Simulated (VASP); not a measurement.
# PtSe2 in VASP: settings compared, part 2 of 3

VASP 6.6.1.

### 3 Band structure, PBE+D3(BJ)

INCAR reads:

```
  PREC = Accurate
  ENCUT = 520
  EDIFF = 1E-7
  ISMEAR = 0
  SIGMA = 0.03
  LREAL = F
  LASPH = T
  NELM = 80
  ALGO = Normal
  ISIF = 2
  LWAVE = F
  LCHARG = F
  LMAXMIX = 4
  LDIPOL = T
  IDIPOL = 3
  DIPOL = 0.5 0.5 0.500
  GGA = PE
  IVDW = 12
  NBANDS = 56
  LVHAR = T
  LVACPOTAV = T
  KPAR = 4
```

KPOINTS reads:

```
regular mesh
0
Gamma
  9 9 1
```

POSCAR reads:

```
PtSe2                                   
1.0
    3.7508620489     -0.0000000000      0.0000000000
   -1.8754310245      3.2483418167      0.0000000000
    0.0000000000      0.0000000000     35.7170000000
  Se              Pt            
     8     4
Direct
     0.6666666699999979    0.3333333300000021    0.2580359747833714
     0.3333333300000021    0.6666666699999979    0.3306530985254617
     0.6666666699999979    0.3333333300000021    0.3956671747196684
     0.3333333300000021    0.6666666699999979    0.4680769232561581
     0.6666666699999979    0.3333333300000021    0.5319230767438421
     0.3333333300000021    0.6666666699999979    0.6043328252803316
     0.6666666699999979    0.3333333300000021    0.6693469014745386
     0.3333333300000021    0.6666666699999979    0.7419640252166287
     0.0000000000000000    0.0000000000000000    0.2948036457815689
     0.0000000000000000    0.0000000000000000    0.4318861377841324
     0.0000000000000000    1.0000000000000000    0.5681138622158672
     0.0000000000000000    0.0000000000000000    0.7051963542184309
```

KPOINTS_OPT reads:

```
explicit points
67
Reciprocal
 0.0000000000  0.0000000000  0.0000000000 1
 0.0357142900  0.0000000000  0.0000000000 1
 0.0714285700  0.0000000000  0.0000000000 1
 0.1071428600  0.0000000000  0.0000000000 1
 0.1428571400  0.0000000000  0.0000000000 1
 0.1785714300  0.0000000000  0.0000000000 1
 0.2142857100  0.0000000000  0.0000000000 1
 0.2500000000  0.0000000000  0.0000000000 1
 0.2857142900  0.0000000000  0.0000000000 1
 0.3214285700  0.0000000000  0.0000000000 1
 0.3571428600  0.0000000000  0.0000000000 1
 0.3928571400  0.0000000000  0.0000000000 1
 0.4285714300  0.0000000000  0.0000000000 1
 0.4642857100  0.0000000000  0.0000000000 1
 0.5000000000  0.0000000000  0.0000000000 1
 0.4791666700  0.0416666700  0.0000000000 1
 0.4583333300  0.0833333300  0.0000000000 1
 0.4375000000  0.1250000000  0.0000000000 1
 0.4166666700  0.1666666700  0.0000000000 1
 0.3958333300  0.2083333300  0.0000000000 1
 0.3750000000  0.2500000000  0.0000000000 1
 0.3541666700  0.2916666700  0.0000000000 1
 0.3333333300  0.3333333300  0.0000000000 1
 0.3137254900  0.3137254900  0.0000000000 1
 0.2941176500  0.2941176500  0.0000000000 1
 0.2745098000  0.2745098000  0.0000000000 1
 0.2549019600  0.2549019600  0.0000000000 1
 0.2352941200  0.2352941200  0.0000000000 1
 0.2156862700  0.2156862700  0.0000000000 1
 0.1960784300  0.1960784300  0.0000000000 1
 0.1764705900  0.1764705900  0.0000000000 1
 0.1568627500  0.1568627500  0.0000000000 1
 0.1372549000  0.1372549000  0.0000000000 1
 0.1176470600  0.1176470600  0.0000000000 1
 0.0980392200  0.0980392200  0.0000000000 1
 0.0784313700  0.0784313700  0.0000000000 1
 0.0588235300  0.0588235300  0.0000000000 1
 0.0392156900  0.0392156900  0.0000000000 1
 0.0196078400  0.0196078400  0.0000000000 1
 0.0000000000  0.0000000000  0.0000000000 1
 0.0000000000  0.0000000000  0.0000000000 1
 0.0071123200 -0.0035561600  0.0000000000 1
-0.0071123200  0.0035561600  0.0000000000 1
 0.0207442600 -0.0103721300  0.0000000000 1
-0.0207442600  0.0103721300  0.0000000000 1
 0.0000000000  0.0061594500  0.0000000000 1
-0.0000000000 -0.0061594500  0.0000000000 1
 0.0000000000  0.0179650500  0.0000000000 1
-0.0000000000 -0.0179650500  0.0000000000 1
 0.5000000000  0.0000000000  0.0000000000 1
 0.5071123200 -0.0035561600  0.0000000000 1
 0.4928876800  0.0035561600  0.0000000000 1
 0.5207442600 -0.0103721300  0.0000000000 1
 0.4792557400  0.0103721300  0.0000000000 1
 0.5000000000  0.0061594500  0.0000000000 1
 0.5000000000 -0.0061594500  0.0000000000 1
 0.5000000000  0.0179650500  0.0000000000 1
 0.5000000000 -0.0179650500  0.0000000000 1
 0.3333333300  0.3333333300  0.0000000000 1
 0.3404456500  0.3297771700  0.0000000000 1
 0.3262210100  0.3368894900  0.0000000000 1
 0.3540775900  0.3229612000  0.0000000000 1
 0.3125890700  0.3437054600  0.0000000000 1
 0.3333333300  0.3394927800  0.0000000000 1
 0.3333333300  0.3271738800  0.0000000000 1
 0.3333333300  0.3512983800  0.0000000000 1
 0.3333333300  0.3153682800  0.0000000000 1
```

Potentials or basis: VASP PAW PBE potentials, release 64 (Se, Pt).

Started as:

```bash
$ cat potpaw_PBE.64/Se/POTCAR potpaw_PBE.64/Pt/POTCAR > POTCAR
$ mpirun -np 4 vasp_std > vasp.out
```

OUTCAR:

```text
PREC = Accurate
   ENCUT = 520
   EDIFF = 1E-7
   ISMEAR = 0
   LREAL = F
   LASPH = T
   NELM = 80
   ISIF = 2
   GGA = PE
   IVDW = 12
 IVDW          = 12

 ion  position               nearest neighbor table
   1  0.667  0.333  0.258-   9 2.53   9 2.53   9 2.53
   2  0.333  0.667  0.331-   9 2.52   9 2.52   9 2.52
   3  0.667  0.333  0.396-  10 2.52  10 2.52  10 2.52
   4  0.333  0.667  0.468-  10 2.52  10 2.52  10 2.52
   5  0.667  0.333  0.532-  11 2.52  11 2.52  11 2.52
   6  0.333  0.667  0.604-  11 2.52  11 2.52  11 2.52
   7  0.667  0.333  0.669-  12 2.52  12 2.52  12 2.52
   8  0.333  0.667  0.742-  12 2.53  12 2.53  12 2.53
   9  0.000  0.000  0.295-   2 2.52   2 2.52   2 2.52   1 2.53   1 2.53   1 2.53
  10  0.000  0.000  0.432-   4 2.52   4 2.52   4 2.52   3 2.52   3 2.52   3 2.52
  11  0.000  0.000  0.568-   5 2.52   5 2.52   5 2.52   6 2.52   6 2.52   6 2.52
  12  0.000  0.000  0.705-   7 2.52   7 2.52   7 2.52   8 2.53   8 2.53   8 2.53

  LATTYP: Found a hexagonal cell.
 ALAT       =     3.7508620489
 C/A-ratio  =     9.5223443396

  Lattice vectors:
[... 903 lines left out ...]
     56       7.7577      0.00000

------------------------ aborting loop because EDIFF is reached ----------------------------------------

 Edisp (eV)   -5.23188

 E8    (eV) :    -2.2866

  FORCE on cell =-STRESS in cart. coord.  units (eV):
  Direction    XX          YY          ZZ          XY          YZ          ZX
  --------------------------------------------------------------------------------------
  -------------------------------------------------------------------------------------
  Total      -0.02311    -0.02311    -0.22997     0.00000     0.00000     0.00000
  in kB      -0.08507    -0.08507    -0.84667     0.00000     0.00000     0.00000
  external pressure =       -0.34 kB  Pullay stress =        0.00 kB

 VOLUME and BASIS-vectors are now :
 -----------------------------------------------------------------------------
  energy-cutoff  :      520.00
  volume of cell :      435.18
      direct lattice vectors                 reciprocal lattice vectors
     3.750862049  0.000000000  0.000000000     0.266605380  0.153924688  0.000000000
    -1.875431025  3.248341817  0.000000000     0.000000000  0.307849376  0.000000000
     0.000000000  0.000000000 35.717000000     0.000000000  0.000000000  0.027997872

 POSITION                                       TOTAL-FORCE (eV/Angst)
 -----------------------------------------------------------------------------------
      1.87543      1.08278      9.21627        -0.000000      0.000000      0.002921
     -0.00000      2.16556     11.80994         0.000000      0.000000      0.003017
      1.87543      1.08278     14.13204         0.000000     -0.000000     -0.001668
     -0.00000      2.16556     16.71830        -0.000000      0.000000      0.004956
      1.87543      1.08278     18.99870         0.000000     -0.000000     -0.004956
     -0.00000      2.16556     21.58496        -0.000000      0.000000      0.001668
      1.87543      1.08278     23.90706        -0.000000     -0.000000     -0.003017
     -0.00000      2.16556     26.50073         0.000000     -0.000000     -0.002921
      0.00000      0.00000     10.52950         0.000000      0.000000      0.003919
      0.00000      0.00000     15.42568         0.000000     -0.000000      0.004241
      0.00000      0.00000     20.29132         0.000000      0.000000     -0.004241
      0.00000      0.00000     25.18750         0.000000     -0.000000     -0.003919
 -----------------------------------------------------------------------------------
    total drift:                               -0.000000      0.000000      0.000000

  FREE ENERGIE OF THE ION-ELECTRON SYSTEM (eV)
  ---------------------------------------------------
  free  energy   TOTEN  =       -62.1129846366 eV

  energy  without entropy=      -62.1108462686  energy(sigma->0) =      -62.11191545

 vacuum level on the upper side and lower side of the slab         6.268         6.268
```

OSZICAR:

```text
N       E                     dE             d eps       ncg     rms          rms(c)
DAV:   1     0.619314243889E+03    0.61931E+03   -0.36424E+04  1344   0.131E+03
DAV:   2     0.103484939237E+01   -0.61828E+03   -0.58910E+03  1720   0.247E+02
DAV:   3    -0.580637144310E+02   -0.59099E+02   -0.57264E+02  1576   0.775E+01
DAV:   4    -0.599295973681E+02   -0.18659E+01   -0.18478E+01  1648   0.144E+01
DAV:   5    -0.599823355672E+02   -0.52738E-01   -0.52688E-01  1656   0.234E+00    0.249E+01
DAV:   6    -0.576760778952E+02    0.23063E+01   -0.17316E+01  1536   0.240E+01    0.152E+01
DAV:   7    -0.570967505426E+02    0.57933E+00   -0.53364E+00  1512   0.142E+01    0.621E+00
DAV:   8    -0.569183591653E+02    0.17839E+00   -0.63849E-01  1552   0.512E+00    0.172E+00
DAV:   9    -0.568934228119E+02    0.24936E-01   -0.39065E-01  1568   0.372E+00    0.764E-01
DAV:  10    -0.568803347443E+02    0.13088E-01   -0.12205E-01  1600   0.209E+00    0.332E-01
[... 67 further cycles ...]
DAV:   1     0.163966071545E+05   -0.19703E+05      784
DAV:   2     0.121141941974E+05   -0.42824E+04     1056
DAV:   3     0.117855001608E+05   -0.32869E+03      888
DAV:   4     0.117780264107E+05   -0.74738E+01      944
DAV:   5     0.117778499032E+05   -0.17651E+00      960
DAV:   6     0.117778439446E+05   -0.59586E-02     1072
DAV:   7     0.117778438225E+05   -0.12208E-03      960
DAV:   8     0.117778438171E+05   -0.54453E-05     1064
DAV:   9     0.117778438168E+05   -0.25352E-06      664
DAV:  10     0.117778438168E+05   -0.13297E-07      560
```

stdout:

```text
POSCAR found type information on POSCAR SePt
 POSCAR found :  2 types and      12 ions
 scaLAPACK will be used
 LDA part: xc-table for (Slater+PW92), standard interpolation
 POSCAR, INCAR and KPOINTS ok, starting setup
 FFT: planning ... GRIDC
 FFT: planning ... GRID_SOFT
 FFT: planning ... GRID
 WAVECAR not read
 entering main loop
 -----------------------------------------------------------------------------
|                                                                             |
|           W    W    AA    RRRRR   N    N  II  N    N   GGGG   !!!           |
|           W    W   A  A   R    R  NN   N  II  NN   N  G    G  !!!           |
|           W    W  A    A  R    R  N N  N  II  N N  N  G       !!!           |
|           W WW W  AAAAAA  RRRRR   N  N N  II  N  N N  G  GGG   !            |
|           WW  WW  A    A  R   R   N   NN  II  N   NN  G    G                |
|           W    W  A    A  R    R  N    N  II  N    N   GGGG   !!!           |
|                                                                             |
|     Did not find any points to average over, which means that no vacuum     |
|     field-free region was found. Please increase the size of  your cell     |
|     in the dimension of the dipole correction to obtain accurate            |
|     workfunction values.                                                    |
|                                                                             |
 -----------------------------------------------------------------------------

 Start KPOINTS_OPT (optional k-point list driver)
k-point batch [1-12\67]
k-point batch [13-24\67]
k-point batch [25-36\67]
k-point batch [37-48\67]
k-point batch [49-60\67]
k-point batch [61-67\67]
```

Run time: 4.3 min. Hardware: 4 MPI ranks of Intel Xeon 6975P-C (Granite Rapids), shared host; peak memory 0.67 GiB.

Results:

```yaml
Free_energy: -62.1130 eV
Largest_force: 0.005 eV/Å
Band_gap_along_the_path: none (metal or under the smearing width)
Dispersion_energy_per_atom: -0.436 eV
Work_function_of_the_upper_face: 4.67 eV
Work_function_of_the_lower_face: 4.67 eV
```

Forces on the atoms (eV/Å):
```
Se   0.000  0.000  0.003
Se   0.000  0.000  0.003
Se   0.000  0.000 -0.002
Se   0.000  0.000  0.005
Se   0.000  0.000 -0.005
Se   0.000  0.000  0.002
Se   0.000  0.000 -0.003
Se   0.000  0.000 -0.003
Pt   0.000  0.000  0.004
Pt   0.000  0.000  0.004
Pt   0.000  0.000 -0.004
Pt   0.000  0.000 -0.004
```

Levels at points of the mesh, in eV from the Fermi level:
```
           k point  band 42  band 43  band 44  band 45  band 46  band 47
(0.00, 0.00, 0.00)    -1.09    -0.56     0.24     1.16     1.16     1.54
```

Caveat: spin-orbit coupling is left out, which moves the levels of the heavy elements.

### 4 Band structure, PBE+D3(BJ), spin-orbit coupling, no magnetisation

INCAR, as its differences from that of step 3:

```diff
@@ -12,2 +12,7 @@
   LCHARG = F
+  LNONCOLLINEAR = T
+  MAGMOM = 0 0 0 0 0 0 0 0 0 0 0 0 0 0 0 0 0 0 0 0 0 0 0 0 0 0 0 0 0 0 0 0 0 0 0 0
+  LORBIT = 11
+  LSORBIT = T
+  GGA_COMPAT = F
   LMAXMIX = 4
@@ -18,3 +23,3 @@
   IVDW = 12
-  NBANDS = 56
+  NBANDS = 112
   LVHAR = T
```

KPOINTS is that of step 3.

POSCAR is that of step 3.

KPOINTS_OPT is that of step 3.

Potentials or basis: VASP PAW PBE potentials, release 64 (Se, Pt).

Started as:

```bash
$ cat potpaw_PBE.64/Se/POTCAR potpaw_PBE.64/Pt/POTCAR > POTCAR
$ mpirun -np 4 vasp_ncl > vasp.out
```

OUTCAR:

```text
PREC = Accurate
   ENCUT = 520
   EDIFF = 1E-7
   ISMEAR = 0
   LREAL = F
   LASPH = T
   NELM = 80
   ISIF = 2
   LNONCOLLINEAR = T
   LORBIT = 11
   LSORBIT = T
   GGA = PE
   IVDW = 12
 IVDW          = 12

 ion  position               nearest neighbor table
   1  0.667  0.333  0.258-   9 2.53   9 2.53   9 2.53
   2  0.333  0.667  0.331-   9 2.52   9 2.52   9 2.52
   3  0.667  0.333  0.396-  10 2.52  10 2.52  10 2.52
   4  0.333  0.667  0.468-  10 2.52  10 2.52  10 2.52
   5  0.667  0.333  0.532-  11 2.52  11 2.52  11 2.52
   6  0.333  0.667  0.604-  11 2.52  11 2.52  11 2.52
   7  0.667  0.333  0.669-  12 2.52  12 2.52  12 2.52
[... 1775 lines left out ...]
    1       -0.000   0.000   0.000  -0.000
    2       -0.000   0.000   0.000  -0.000
    3       -0.000   0.000   0.000  -0.000
    4        0.000   0.000   0.000   0.000
    5        0.000   0.000   0.000   0.000
    6       -0.000   0.000   0.000  -0.000
    7       -0.000   0.000   0.000   0.000
    8       -0.000   0.000   0.000  -0.000
    9        0.000   0.000   0.000   0.000
   10        0.000   0.000   0.000   0.000
   11        0.000   0.000   0.000   0.000
   12        0.000   0.000   0.000   0.000
--------------------------------------------------
tot         -0.000   0.000   0.000   0.000

 magnetization (y)

# of ion       s       p       d       tot
------------------------------------------
    1        0.000  -0.000  -0.000  -0.000
    2        0.000   0.000  -0.000  -0.000
    3        0.000   0.000   0.000   0.000
    4        0.000   0.000   0.000   0.000
    5        0.000   0.000  -0.000   0.000
    6        0.000   0.000   0.000   0.000
    7        0.000   0.000   0.000   0.000
    8        0.000  -0.000  -0.000  -0.000
    9        0.000   0.000  -0.000  -0.000
   10        0.000   0.000   0.000   0.000
   11        0.000   0.000   0.000   0.000
   12        0.000   0.000  -0.000  -0.000
--------------------------------------------------
tot          0.000   0.000  -0.000  -0.000

 magnetization (z)

# of ion       s       p       d       tot
------------------------------------------
    1        0.000   0.000   0.000   0.000
    2        0.000   0.000   0.000   0.000
    3        0.000   0.000   0.000   0.000
    4        0.000   0.000   0.000   0.000
    5        0.000   0.000   0.000   0.000
    6        0.000   0.000   0.000   0.000
    7        0.000   0.000   0.000   0.000
    8        0.000   0.000   0.000   0.000
    9        0.000   0.000   0.000   0.000
   10        0.000   0.000   0.000   0.000
   11        0.000   0.000   0.000   0.000
   12        0.000   0.000   0.000   0.000
--------------------------------------------------
tot          0.000   0.000   0.000   0.000
```

Run time: 24 min. Hardware: 4 MPI ranks of Intel Xeon 6975P-C (Granite Rapids), shared host; peak memory 2.1 GiB.

Results:

```
Free energy                                           : -63.7048 eV
Largest force                                         : 0.036 eV/Å
Valence electrons inside the program's atomic spheres : Se 3.77, 3.78; Pt 9.36, 9.38
Dispersion energy per atom                            : -0.436 eV
Work function of the upper face                       : 4.65 eV
Work function of the lower face                       : 4.65 eV
```

Forces on the atoms (eV/Å):
```
Se   0.000  0.000 -0.023
Se   0.000  0.000  0.036
Se   0.000  0.000 -0.026
Se   0.000  0.000  0.032
Se   0.000  0.000 -0.032
Se   0.000  0.000  0.026
Se   0.000  0.000 -0.036
Se   0.000  0.000  0.023
Pt   0.000  0.000 -0.012
Pt   0.000  0.000  0.000
Pt   0.000  0.000  0.000
Pt   0.000  0.000  0.012
```

(Part 2 of 3 ends here.)
